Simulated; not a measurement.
# Response of AlRh to small distortions

```
CELL_PARAMETERS angstrom
2.97732 0.00000 0.00000
0.00000 2.97732 0.00000
0.00000 0.00000 2.97732
ATOMIC_POSITIONS crystal
Al 0.00000 0.00000 0.00000
Rh 0.50000 0.50000 0.50000
```

Atom numbers follow the list: Al1, Rh2.

The conventional cell has a = 2.977 Å, b = 2.977 Å, c = 2.977 Å, α = 90.00°, β = 90.00°, γ = 90.00°. Al (atom 1) has 8 Rh at 2.58 Å as nearest neighbours. Around Rh (atom 2) lie 8 Al at 2.58 Å.

Structure from Materials Project entry mp-364 (possibly hypothetical), not relaxed further.

Computed with DFT, r2SCAN, all-electron LAPW, scalar-relativistic.

Sampling and basis: a Γ-centred 11×11×11 k mesh, Fermi–Dirac smearing of 0.03 eV, basis error target 0.5 meV/atom, no spin polarisation.

The unchanged cell is at 0.34 GPa, so energy changes include a term −P ΔV where the volume moves.

In a metal, stresses and small energies carry noise from the k mesh.

x, y and z are the Cartesian axes of the cell as listed; fractional coordinates follow a strain, and an engineering shear is twice the off-diagonal strain component.

(1) One change gave: energy change +24 meV/atom; stress change (xx, yy, zz, yz, xz, xy) -4.59, -4.59, 10.95, 0.00, 0.00, 0.00 GPa, compression positive. Which change was it?
A. x and y strained by -1.5 %, z held
B. z strained by -4 % at fixed volume
C. atom 2 (Rh) moved by (0.0300, 0.0000, 0.0000) Å

## Answers

(1) B. For x and y strained by -1.5 %, z held: energy change +10 meV/atom; stress change (xx, yy, zz, yz, xz, xy) 7.97, 7.97, 5.00, 0.00, 0.00, 0.00 GPa, compression positive. For atom 2 (Rh) moved by (0.0300, 0.0000, 0.0000) Å: energy change +1 meV/atom; stress change (xx, yy, zz, yz, xz, xy) 0.04, 0.08, 0.08, 0.00, 0.00, 0.00 GPa, compression positive; change of the force on Rh2 (-0.199, 0.000, 0.000) eV/Å.

Cost: 4 timed runs behind this (inputs of 2 atoms) took 19 to 37 s of wall time each, on one thread (processor not recorded). The program was a development build.
